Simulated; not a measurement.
# CsI: under pressure

The task, for CsI: put it under pressure.

Program: an electronic-structure code. Level of theory: DFT PBEsol, scalar-relativistic, plane waves, PAW. These are calculated values, not measurements.

2 further runs of the same task are left out: 1 that didn't finish, 1 set aside as unsound or not needed.

## (1) The starting structure

Symmetry: Pm-3m, No. 221, cubic system. Conventional cell: a = 4.507 Å, b = 4.507 Å, c = 4.507 Å, α = 90.00°, β = 90.00°, γ = 90.00°. Cs (site symmetry m-3m) is surrounded by 8 I at 3.90 Å. I (site symmetry m-3m) is surrounded by 8 Cs at 3.90 Å.

Coordinates:

```cif
data_structure
_symmetry_space_group_name_H-M 'Pm-3m'
_symmetry_Int_Tables_number 221
_cell_length_a 4.5071
_cell_length_b 4.5071
_cell_length_c 4.5071
_cell_angle_alpha 90.000
_cell_angle_beta 90.000
_cell_angle_gamma 90.000
_cell_volume 91.56
loop_
_atom_site_label
_atom_site_type_symbol
_atom_site_symmetry_multiplicity
_atom_site_Wyckoff_symbol
_atom_site_fract_x
_atom_site_fract_y
_atom_site_fract_z
_atom_site_occupancy
Cs1 Cs 1 a 0.00000 0.00000 0.00000 1
I1 I 1 b 0.50000 0.50000 0.50000 1
```

This cell was relaxed beforehand with the same method: volume 45.78 Å³/atom, gap on the mesh 3.85 eV.

## (2) The cell under 40 GPa

At a set pressure the run lowers the enthalpy E + PV, so the energy alone may rise along the way.

File input.yaml:

```yaml
crystal:
  lattice:
    - [4.5070983244, 0.0, 0.0]
    - [0.0, 4.5070983244, 0.0]
    - [0.0, 0.0, 4.5070983244]
  atoms:
    - { symbol: Cs, position: [0.0, 0.0, 0.0] }
    - { symbol: I, position: [0.5, 0.5, 0.5] }
basis:
  ecutwfc: 420
kpoints:
  mp_grid: { grid: [6, 6, 6] }
hamiltonian:
  xc: pbesol
scf:
  occupations: { method: fixed }
output:
  forces: true
  stress: true
  eigenvalues: true
relax:
  adjacent_minimum: "off"
  f_tol: 0.001
  max_steps: 60
  cell: { stress_tol: 0.02, p_target: 40.0 }
```

On the command line:

```sh
$ dft run input.yaml --threads 1 --pin off --max-ram 1228MiB --backend cpu --events-out ev --progress --plain --runs-dir out
```

Log:

```text
Warning: RAYON_NUM_THREADS=1 ignored (pool sized by the plan → 1); use --threads N
Engine: dft, x86_64-unknown-linux-gnu
Pseudopotentials: kind: paw
Pseudopotential: Cs, paw, valence charge 9, recommended cutoff 420 eV (normal), Cs.paw
Pseudopotential: I, paw, valence charge 17, recommended cutoff 420 eV (normal), I.paw
Functional definition: PBEsol
  exchange = pbesol_x
  correlation = pbesol_c
Crystal: 2 atoms, lattice volume = 91.557 Å³
Basis set: ecut = 420 eV, 1791 PW (Γ), exchange–correlation on 64×64×64 points (8 copies of the dense FFT grid, shifted against one another)
Bands: 17, of which v1, the nominal top of the filled ones, is band 13 counted from 1 (12 counted from 0)
Symmetry: 48 space group operations
Space group: Pm-3m (ITA 221), of the structure as read, at distance tolerance 4.5e-5 Å
k-points: 20 of 216
Non-local potential: Cs, projectors of the file, l = 0: 3, l = 1: 2, l = 2: 2, l = 3: 2
Non-local potential: I, projectors of the file, l = 0: 2, l = 1: 2, l = 2: 2, l = 3: 2
PAW form: soft (Blöchl's): semilocal exchange-correlation on the pseudo side does not see the compensation charge
PAW frozen core: Cs, regenerated for the run's functional, and the local potential with it (the file was generated under x = pbe(κ = 0.804, μ = 0.2195149727645171), c = pbe(β = 0.06672455060314922))
PAW frozen core: I, regenerated for the run's functional, and the local potential with it (the file was generated under x = pbe(κ = 0.804, μ = 0.2195149727645171), c = pbe(β = 0.06672455060314922))
PAW one-centre angular grid: Cs, 194 points (default); XC on 64 Gauss nodes
PAW one-centre angular grid: I, 590 points (default); XC on 64 Gauss nodes
Initial density: superposition of atomic densities (neutral atoms: chi_scale 0, normalization atom), corrected by the library's trained network
Initial wavefunctions: pseudopotential atomic-orbital guess
Functional: x = pbesol(κ = 0.804, μ = 0.12345679012345678), c = pbesol(β = 0.046)
SCF iter   1: F=—  HF=-13021.172333 eV  |F-HF|=—  |Δ(HF+E_count)|=         —  Δρ=1.70e-3  dr2=3.40e-3  ethr=1.77e-3  ⟨swp⟩=6.0  Hψ=1611  notcnv=0  defer=32
preconditioner: auto → Resta (q_TF=auto, 2.212 Å⁻¹)  ε∞=2.8  [insulator: Δε(μ)=3.835 eV  Ē_g=10.818 eV  n_scr=18 (ndim 8)  ℏωp=14.5 eV  f_vac=0.008  ε∞_Penn≈2.8]
SCF iter   2: F=—  HF=-13021.172351 eV  |F-HF|=—  |Δ(HF+E_count)|=   1.74e-5  Δρ=8.86e-4  dr2=7.60e-4  ethr=1.31e-5  ⟨swp⟩=3.1  Hψ=749  notcnv=0  defer=36
SCF iter   3: F=—  HF=-13021.172784 eV  |F-HF|=—  |Δ(HF+E_count)|=   4.33e-4  Δρ=2.44e-4  dr2=6.45e-5  ethr=2.92e-6  ⟨swp⟩=2.0  Hψ=452  notcnv=0  defer=36
SCF iter   4: F=—  HF=-13021.172854 eV  |F-HF|=—  |Δ(HF+E_count)|=   7.03e-5  Δρ=3.22e-5  dr2=8.20e-7  ethr=2.48e-7  ⟨swp⟩=2.0  Hψ=534  notcnv=0  defer=36
iter 5 did not close the SCF: its close was put off for the readings that it lacked (scf_convergence_deferred on its scf_iter line)
SCF iter   5: F=-13021.172855 eV  HF=-13021.172855 eV  |F-HF|=5.99e-8  |Δ(HF+E_count)|=   1.43e-6  Δρ=4.74e-6  dr2=2.17e-8  ethr=3.15e-9  ⟨swp⟩=2.1  Hψ=502  notcnv=0  defer=36
SCF iter   6: F=-13021.172855 eV  HF=-13021.172855 eV  |F-HF|=1.50e-9  |Δ(HF+E_count)|=   6.55e-8  Δρ=8.68e-7  dr2=8.53e-10  ethr=8.34e-11  ⟨swp⟩=8.2  Hψ=2084  notcnv=0
SCF 1 converged in 6 iterations: F = -13021.172855 eV  dr2 = 8.53e-10
relax step   1: F+E_penalty+E_count = -13021.17285533 eV  Δ(F+E_penalty+E_count) = +0.000e0 eV  max|allowed force component| = 1.476e-29 eV/Å  Δτ_max = 0.0000 Å  P = +0.000 GPa  Ω = 91.557 Å³  (6 SCF iters, dr2 threshold 1.00e-7 eV, accepted)
Crystal: 2 atoms, lattice volume = 78.809 Å³
Basis set: ecut = 420 eV, 1551 PW (Γ), exchange–correlation on 64×64×64 points (8 copies of the dense FFT grid, shifted against one another)
Initial density: handed on by an earlier stage of this run
Initial wavefunctions: those handed on with the density
iter 1 solved again at ethr=1.25e-4 eV; its pass at ethr=3.10e-3 eV (dr2=3.26e-2 eV) is discarded
SCF iter   1: F=—  HF=-13021.090115 eV  |F-HF|=—  |Δ(HF+E_count)|=         —  Δρ=3.89e-3  dr2=3.27e-2  ethr=1.25e-4  ⟨swp⟩=1.5  Hψ=2070  notcnv=0  defer=34
preconditioner: auto → Resta (q_TF=auto, 2.268 Å⁻¹)  ε∞=3.0  [insulator: Δε(μ)=3.515 eV  Ē_g=11.017 eV  n_scr=18 (ndim 8)  ℏωp=15.7 eV  f_vac=0.000  ε∞_Penn≈3.0]
SCF iter   2: F=—  HF=-13021.078901 eV  |F-HF|=—  |Δ(HF+E_count)|=   1.12e-2  Δρ=1.64e-3  dr2=5.74e-3  ethr=1.25e-4  ⟨swp⟩=2.5  Hψ=454  notcnv=0  defer=37
SCF iter   3: F=—  HF=-13021.076653 eV  |F-HF|=—  |Δ(HF+E_count)|=   2.25e-3  Δρ=4.32e-4  dr2=2.00e-4  ethr=2.21e-5  ⟨swp⟩=3.2  Hψ=548  notcnv=0  defer=37
SCF iter   4: F=—  HF=-13021.076649 eV  |F-HF|=—  |Δ(HF+E_count)|=   4.55e-6  Δρ=1.14e-4  dr2=1.31e-5  ethr=7.70e-7  ⟨swp⟩=2.1  Hψ=559  notcnv=0  defer=37
SCF iter   5: F=—  HF=-13021.076655 eV  |F-HF|=—  |Δ(HF+E_count)|=   6.23e-6  Δρ=1.46e-5  dr2=1.75e-7  ethr=7.69e-10  ⟨swp⟩=8.2  Hψ=2463  notcnv=0
SCF iter   6: F=-13021.076655 eV  HF=-13021.076655 eV  |F-HF|=8.88e-9  |Δ(HF+E_count)|=   2.60e-7  Δρ=2.72e-6  dr2=5.62e-9  ethr=6.73e-10  ⟨swp⟩=3.4  Hψ=1397  notcnv=0
SCF 2 converged in 6 iterations: F = -13021.076655 eV  dr2 = 5.62e-9
relax step   2: F+E_penalty+E_count = -13021.07665525 eV  Δ(F+E_penalty+E_count) = +9.620e-2 eV  max|allowed force component| = 5.206e-29 eV/Å  Δτ_max = 0.0000 Å  P = +2.850 GPa  Ω = 78.809 Å³  energy of the carried Pulay correction = +7.899e-4 eV  (6 SCF iters, dr2 threshold 2.00e-7 eV, accepted)
Crystal: 2 atoms, lattice volume = 67.303 Å³
Basis set: ecut = 420 eV, 1357 PW (Γ), exchange–correlation on 64×64×64 points (8 copies of the dense FFT grid, shifted against one another)
iter 1 solved again at ethr=8.00e-5 eV; its pass at ethr=3.10e-3 eV (dr2=2.08e-2 eV) is discarded
SCF iter   1: F=—  HF=-13020.696453 eV  |F-HF|=—  |Δ(HF+E_count)|=         —  Δρ=3.63e-3  dr2=2.10e-2  ethr=8.00e-5  ⟨swp⟩=1.8  Hψ=2079  notcnv=0  defer=35
preconditioner: auto → Resta (q_TF=auto, 2.328 Å⁻¹)  ε∞=3.2  [insulator: Δε(μ)=3.015 eV  Ē_g=11.332 eV  n_scr=18 (ndim 8)  ℏωp=16.9 eV  f_vac=0.000  ε∞_Penn≈3.2]
SCF iter   2: F=—  HF=-13020.689262 eV  |F-HF|=—  |Δ(HF+E_count)|=   7.19e-3  Δρ=1.64e-3  dr2=4.05e-3  ethr=8.00e-5  ⟨swp⟩=2.5  Hψ=454  notcnv=0  defer=38
SCF iter   3: F=—  HF=-13020.687749 eV  |F-HF|=—  |Δ(HF+E_count)|=   1.51e-3  Δρ=3.98e-4  dr2=1.07e-4  ethr=1.56e-5  ⟨swp⟩=3.0  Hψ=552  notcnv=0  defer=37
SCF iter   4: F=—  HF=-13020.687753 eV  |F-HF|=—  |Δ(HF+E_count)|=   3.70e-6  Δρ=7.12e-5  dr2=4.67e-6  ethr=4.12e-7  ⟨swp⟩=2.1  Hψ=489  notcnv=0  defer=37
SCF iter   5: F=-13020.687754 eV  HF=-13020.687754 eV  |F-HF|=8.48e-8  |Δ(HF+E_count)|=   7.61e-7  Δρ=1.35e-5  dr2=1.26e-7  ethr=7.69e-10  ⟨swp⟩=9.1  Hψ=2503  notcnv=0
SCF 3 converged in 5 iterations: F = -13020.687754 eV  dr2 = 1.26e-7
relax step   3: F+E_penalty+E_count = -13020.68775363 eV  Δ(F+E_penalty+E_count) = +3.889e-1 eV  max|allowed force component| = 4.667e-30 eV/Å  Δτ_max = 0.0000 Å  P = +8.805 GPa  Ω = 67.303 Å³  energy of the carried Pulay correction = +1.612e-3 eV  (5 SCF iters, dr2 threshold 2.00e-7 eV, accepted)
[... 10 lines left out ...]
relax step   4: F+E_penalty+E_count = -13019.78849783 eV  Δ(F+E_penalty+E_count) = +8.993e-1 eV  max|allowed force component| = 8.086e-30 eV/Å  Δτ_max = 0.0000 Å  P = +20.660 GPa  Ω = 56.975 Å³  energy of the carried Pulay correction = +2.459e-3 eV  (5 SCF iters, dr2 threshold 2.00e-7 eV, accepted)
[... 10 lines left out ...]
relax step   5: F+E_penalty+E_count = -13018.02499095 eV  Δ(F+E_penalty+E_count) = +1.764e0 eV  max|allowed force component| = 3.655e-29 eV/Å  Δτ_max = 0.0000 Å  P = +43.629 GPa  Ω = 47.762 Å³  energy of the carried Pulay correction = +3.318e-3 eV  (5 SCF iters, dr2 threshold 2.00e-7 eV, accepted)
[... 9 lines left out ...]
relax step   6: F+E_penalty+E_count = -13018.34867393 eV  Δ(F+E_penalty+E_count) = -3.237e-1 eV  max|allowed force component| = 1.262e-29 eV/Å  Δτ_max = 0.0000 Å  P = +39.364 GPa  Ω = 49.013 Å³  energy of the carried Pulay correction = +3.195e-3 eV  (4 SCF iters, dr2 threshold 2.00e-7 eV, accepted)
[... 7 lines left out ...]
relax step   7: F+E_penalty+E_count = -13018.30148315 eV  Δ(F+E_penalty+E_count) = +4.719e-2 eV  max|allowed force component| = 1.236e-29 eV/Å  Δτ_max = 0.0000 Å  P = +39.984 GPa  Ω = 48.822 Å³  energy of the carried Pulay correction = +3.213e-3 eV  (3 SCF iters, dr2 threshold 2.00e-7 eV, accepted)
[... 11 lines left out ...]
relax step   8: F+E_penalty+E_count = -13018.30002495 eV  Δ(F+E_penalty+E_count) = +1.458e-3 eV  max|allowed force component| = 5.654e-30 eV/Å  Δτ_max = 0.0000 Å  P = +39.970 GPa  Ω = 48.822 Å³  stress off target by 2.97e-2 GPa  SCF on the basis re-selected at this cell (its energy is not comparable with the rows above)  (6 SCF iters)
[... 7 lines left out ...]
relax step   9: F+E_penalty+E_count = -13018.29775126 eV  Δ(F+E_penalty+E_count) = +2.274e-3 eV  max|allowed force component| = 1.486e-29 eV/Å  Δτ_max = 0.0000 Å  P = +40.000 GPa  Ω = 48.813 Å³  energy of the carried Pulay correction = +1.101e-6 eV  (2 SCF iters, dr2 threshold 2.21e-9 eV, accepted)
iter 1 solved again at ethr=4.46e-7 eV; its pass at ethr=3.10e-3 eV (dr2=1.16e-4 eV) is discarded
SCF iter   1: F=—  HF=-13018.297744 eV  |F-HF|=—  |Δ(HF+E_count)|=         —  Δρ=2.60e-6  dr2=2.43e-9  ethr=4.46e-7  ⟨swp⟩=3.0  Hψ=2460  notcnv=0  defer=37
eigensolver tolerance schedule: the retry pair's looser diagonalisation over-reported the residual by 47717.08 of it (diagonalisation noise at an unbounded share of the residual, at the tolerance the schedule requests for it); recorded, not acted on — ethr = c·dr2/N_el stays at c = 1.0e-1
SCF iter   2: F=—  HF=-13018.297751 eV  |F-HF|=—  |Δ(HF+E_count)|=   7.61e-6  Δρ=1.51e-6  dr2=1.42e-9  ethr=9.36e-12  ⟨swp⟩=3.5  Hψ=755  notcnv=0  defer=32
SCF iter   3: F=—  HF=-13018.297751 eV  |F-HF|=—  |Δ(HF+E_count)|=  3.66e-10  Δρ=9.43e-7  dr2=4.92e-10  ethr=5.48e-12  ⟨swp⟩=1.6  Hψ=368  notcnv=0  defer=32
SCF iter   4: F=—  HF=-13018.297751 eV  |F-HF|=—  |Δ(HF+E_count)|=  1.31e-10  Δρ=1.85e-7  dr2=2.26e-11  ethr=1.89e-12  ⟨swp⟩=2.0  Hψ=480  notcnv=0  defer=32
SCF iter   5: F=—  HF=-13018.297751 eV  |F-HF|=—  |Δ(HF+E_count)|=  3.64e-12  Δρ=1.04e-7  dr2=8.90e-12  ethr=1.00e-12  ⟨swp⟩=1.0  Hψ=340  notcnv=0  defer=32
SCF iter   6: F=-13018.297751 eV  HF=-13018.297751 eV  |F-HF|=0.00e0  |Δ(HF+E_count)|=    0.00e0  Δρ=4.01e-8  dr2=1.25e-12  ethr=1.00e-12  ⟨swp⟩=9.7  Hψ=2258  notcnv=0
SCF 10 converged in 6 iterations: F = -13018.297751 eV  dr2 = 1.25e-12
relax step  10: F+E_penalty+E_count = -13018.29775126 eV  Δ(F+E_penalty+E_count) = -2.638e-10 eV  max|allowed force component| = 2.630e-30 eV/Å  Δτ_max = 0.0000 Å  P = +40.000 GPa  Ω = 48.813 Å³  stress off target by 1.34e-4 GPa  SCF on the basis re-selected at this cell (its energy is not comparable with the rows above)  (6 SCF iters)
basis re-selected at this cell: Δ(F+E_penalty+E_count) = -2.638e-10 eV, ΔP = -0.000 GPa vs the last step (what re-selecting the basis moved, of the pressure what is left beyond the Pulay correction that the steps carried, after the strain that the cell walked since its last selection, with what the two solves' SCF thresholds leave and, on support functions, any second-order correction that the steps lacked; it is no measure of the basis error at this ecutwfc). This SCF's stress stands 1.34e-4 GPa from its target on what of the cell is left free (relax.cell.stress_tol is 2.00e-2 GPa) and its largest allowed force component is 2.63e-30 eV/Å (relax.f_tol is 1.00e-3 eV/Å): within both
SCF converged after 6 iterations
Free energy (F): -13018.297751 eV
Harris-Foulkes:  -13018.297751 eV  (|F-HF|=0.00e0)
Internal energy: -13018.297751 eV  (E = F + TS)
E sigma→0 (E₀):  -13018.297751 eV
Fermi energy:    13.616634 eV
--- Per-component energies (eV) ---
  E_band       = -220.355292
  E_kinetic    = 349.711509
  E_local      = -1654.808740  (includes V_loc(G=0)·N_el)
  E_nonlocal   = -55.794037
  E_hartree    = 923.290892
  E_xc         = -308.636434
  E_vxc        = -266.251206  (∫ρ·V_xc dr)
  E_paw        = -9721.030537  (= ΣΔE_a)
  E_vpaw       = -439.794571  (= ΣTr[D̂ρ^β])
  E_aug_tail   = 0.000013  (compensation charges beyond the density's cutoff)
  E_ewald      = -2551.586719
  E_core_change = 0.556302  (= ΣΔE_core)
  E_smearing   = -0.000000  (= −TS)
  E_closure    = 0.000000  (closes the sum)
  Σ components = -13018.297751   (vs F -13018.297751, Δ=0.00e0)
--- Forces (eV/Å), atoms counted from 1 ---
  atom   1  Cs     0.00000000     0.00000000    -0.00000000
  atom   2  I      0.00000000    -0.00000000    -0.00000000
  max |Σ_I F_I| component: 5.26e-30 eV/Å
--- Stress (GPa, compression-positive) ---
       40.000134       0.000000       0.000000
        0.000000      40.000134      -0.000000
        0.000000      -0.000000      40.000134
  P = ⅓ Tr σ = 40.0001 GPa (400.001 kbar)
--- Band table (eV; the first three rows and the last of 20) ---
  k-point 0: bands = ["-30.7464", "-30.7464", "-30.7464", "-30.7416", "-30.7416", "-8.0274", "0.8186", "5.7032", "5.7032", "5.7032", "13.6166", "13.6166", "13.6166", "14.8158", "14.8158", "21.0445", "21.9031"]
  k-point 1: bands = ["-30.7467", "-30.7467", "-30.7464", "-30.7416", "-30.7401", "-7.9200", "0.5058", "5.7222", "5.8566", "5.8566", "12.2665", "13.1900", "13.1900", "15.0818", "16.2977", "21.5902", "21.5902"]
  k-point 2: bands = ["-30.7475", "-30.7475", "-30.7463", "-30.7415", "-30.7372", "-7.6858", "-0.1547", "6.0777", "6.2074", "6.2074", "10.3044", "12.3224", "12.3224", "15.8494", "19.4245", "19.4893", "21.9442"]
  k-point 19: bands = ["-30.7492", "-30.7492", "-30.7492", "-30.7326", "-30.7326", "-6.9649", "1.7037", "4.6136", "4.6136", "4.6136", "8.7581", "8.7581", "8.7581", "23.5054", "23.5054", "23.5054", "25.3257"]
--- Relaxed structure (8 steps of the walk, 8 accepted, 2 SCFs on fresh bases) ---
  F+E_penalty+E_count = -13018.29775126 eV   max|allowed force component| = 2.630e-30 eV/Å   (the final SCF, on the basis selected at the relaxed cell)
  cell:  # Å, volume = 48.8132 Å³
    - [3.6546499319033408, -4.7175252752360264e-33, 3.0809863667632263e-33]
    - [-4.4607346159843945e-33, 3.654649931903341, 5.296307347064899e-34]
    - [4.621730322273014e-33, 5.135813185032629e-34, 3.654649931903341]
  atoms:
    - { symbol: Cs, position: [1.4330972266634677e-46, 6.676724849241528e-37, -2.6706899397166512e-36] }
    - { symbol: I, position: [0.5, 0.5, 0.5] }
```

Run time: 23 s. Hardware: 1 thread of Intel Xeon Platinum 8259CL at 2.50GHz (Skylake/Cascade Lake), shared host; peak memory 0.44 GiB.

Relaxation path:

```csv
step,E - E(step 1) (eV/cell),largest force component (eV/Å),pressure (GPa),volume (Å³)
1,0.0000,0.0000,0.00,91.56
2,0.0962,0.0000,2.85,78.81
3,0.4851,0.0000,8.80,67.30
4,1.3844,0.0000,20.66,56.97
5,3.1479,0.0000,43.63,47.76
6,2.8242,0.0000,39.36,49.01
7,2.8714,0.0000,39.98,48.82
8,2.8728,0.0000,39.97,48.82
9,2.8751,0.0000,40.00,48.81
10,2.8751,0.0000,40.00,48.81
```

Step 1 is the start. Steps 8, 10 each repeat the geometry before them on a plane-wave basis chosen anew, so the energy can jump there without any move.

«Before» is this run's own start.

|  | before | after | change |
| --- | --- | --- | --- |
| a (Å) | 4.507 | 3.655 | -18.9 % |
| b (Å) | 4.507 | 3.655 | -18.9 % |
| c (Å) | 4.507 | 3.655 | -18.9 % |
| volume (Å³/atom) | 45.78 | 24.41 | -46.7 % |
| shortest distance (Å) | 3.903 | 3.165 | -18.9 % |
| space group (0.01 Å) | Pm-3m | Pm-3m | same |

The run keeps the 48 symmetry operations of the start, so it could not have lowered the symmetry.

(Part 1 of 3 ends here.)
